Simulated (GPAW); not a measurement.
Here is a GPAW 26.7.0 calculation.

Contents of run.py:

```python
from ase import Atoms
from ase.dft.bandgap import bandgap
from ase.io import write
from ase.units import GPa
from gpaw import GPAW, PW, setup_paths

setup_paths.insert(0, '.')

atoms = Atoms(['Sn', 'Sn', 'Ti', 'Ti', 'Ti', 'Ti', 'C', 'C'],
              cell=[[3.170173017, 0.0, 0.0],
                    [-1.5850865085, 2.7454503671, 0.0],
                    [0.0, 0.0, 13.6952021]],
              scaled_positions=[[0.6666666667, 0.3333333333, 0.25],
                                [0.3333333333, 0.6666666667, 0.75],
                                [0.6666666667, 0.3333333333, 0.91865634],
                                [0.6666666667, 0.3333333333, 0.58134366],
                                [0.3333333333, 0.6666666667, 0.41865634],
                                [0.3333333333, 0.6666666667, 0.08134366],
                                [0.0, 0.0, 0.5],
                                [0.0, 0.0, 0.0]],
              pbc=True)

calc = GPAW(mode=PW(800),
            xc='PBEsol',
            kpts={'size': (10, 10, 2), 'gamma': True},
            occupations={'name': 'fermi-dirac', 'width': 0.05},
            nbands=71,
            convergence={'density': 1e-05, 'energy': 1e-05},
            maxiter=150,
            txt='gpaw.txt')
atoms.calc = calc
energy = atoms.get_potential_energy()
forces = atoms.get_forces()
stress = atoms.get_stress()
calc.write('gs.gpw')
write('result.traj', atoms)
print(f'Energy: {energy:.6f} eV')
print('Forces (eV/A):')
print(forces.round(4))
print('Stress (GPa):', (stress / GPa).round(3))
print('Fermi level:', round(calc.get_fermi_level(), 4), 'eV')
print(f'Gap: {bandgap(calc)[0]:.4f} eV, direct: {bandgap(calc, direct=True)[0]:.4f} eV')
```

Potentials or basis: PAW data sets generated in the run's folder for this functional, pw.

Launch:

```sh
$ gpaw-setup -f PBEsol C Sn Ti
$ OMP_NUM_THREADS=1 python run.py
```

Q: Predict the band gap on the k mesh.

A: None (metal or under the smearing width).

Q: Predict the largest force.

A: 0.158 eV/Å.

Stress tensor (GPa, compression positive):
```
-4.18  0.00  0.00
 0.00 -4.18  0.00
 0.00  0.00 -3.00
```

Timing: the PBEsol single point behind this (8 atoms in its input) took 5 min of wall time on one thread of Arm Neoverse V2. The host was shared with other jobs.
